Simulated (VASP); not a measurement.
A run of VASP 6.6.1 is set up as follows.

The input POSCAR:

```
GaS
1.0
    1.8018243468      1.0402837716      7.9893054913
   -1.8018243468      1.0402837716      7.9893054913
    0.0000000000     -2.0805675433      7.9893054913
Ga S
2 2
Direct
    0.0508241900      0.0508241900      0.0508241900
    0.9491758100      0.9491758100      0.9491758100
    0.7619481300      0.7619481300      0.7619481300
    0.2380518700      0.2380518700      0.2380518700
```

INCAR.step1

```
PREC = Accurate ; ENCUT = 500
EDIFF = 1E-8 ; ISMEAR = 0
SIGMA = 0.01 ; LREAL = False
LASPH = True ; NELM = 80
ALGO = Normal ; LWAVE = True
LCHARG = False ; KPAR = 4
```

The input INCAR.step2:

```
PREC = Accurate ; ENCUT = 500
EDIFF = 1E-8 ; ISMEAR = 0
SIGMA = 0.01 ; LREAL = False
LASPH = True ; NELM = 1
ALGO = Exact ; LWAVE = True
LCHARG = False ; NBANDS = 393
LOPTICS = True ; ISTART = 1
KPAR = 4
```

Contents of INCAR.step3:

```
PREC = Accurate ; ENCUT = 500
EDIFF = 1E-8 ; ISMEAR = 0
SIGMA = 0.01 ; LREAL = False
LASPH = True ; ALGO = EVGW0
LWAVE = False ; LCHARG = False
NELMGW = 1 ; NBANDS = 393
ENCUTGW = 150 ; NOMEGA = 50
PRECFOCK = Fast ; ISTART = 1
NBANDSGW = 27 ; KPAR = 4
```

The input KPOINTS:

```
regular mesh
0
Gamma
  4 4 4
```

Potentials or basis: VASP PAW LDA potentials, release 64 (Ga_d_GW, S_GW).

Command:

```bash
$ cat potpaw_LDA.64/Ga_d_GW/POTCAR potpaw_LDA.64/S_GW/POTCAR > POTCAR
$ cp INCAR.step1 INCAR
$ mpirun -np 4 vasp_std > vasp.out
$ cp INCAR.step2 INCAR
$ mpirun -np 4 vasp_std > vasp.out
$ cp INCAR.step3 INCAR
$ mpirun -np 4 vasp_std > vasp.out
```

(1) What does it give for the quasiparticle gap?

(2) Estimate the least direct quasiparticle gap.

(3) Estimate the band gap on the k mesh, mean-field level.

Results:

(1) 2.72 eV.

(2) 2.72 eV.

(3) 1.44 eV, direct.

Caveat: the k mesh is coarse (spacing up to 0.51 Å⁻¹), so the values aren't converged; bands, screening cutoff and mesh are small and nothing is extrapolated, so the quasiparticle values aren't converged.

The VASP run behind this (4 atoms in its input) took 39 min of wall time on 4 MPI ranks of Intel Xeon Platinum 8488C (Sapphire Rapids). The host was shared, so the time is rough.
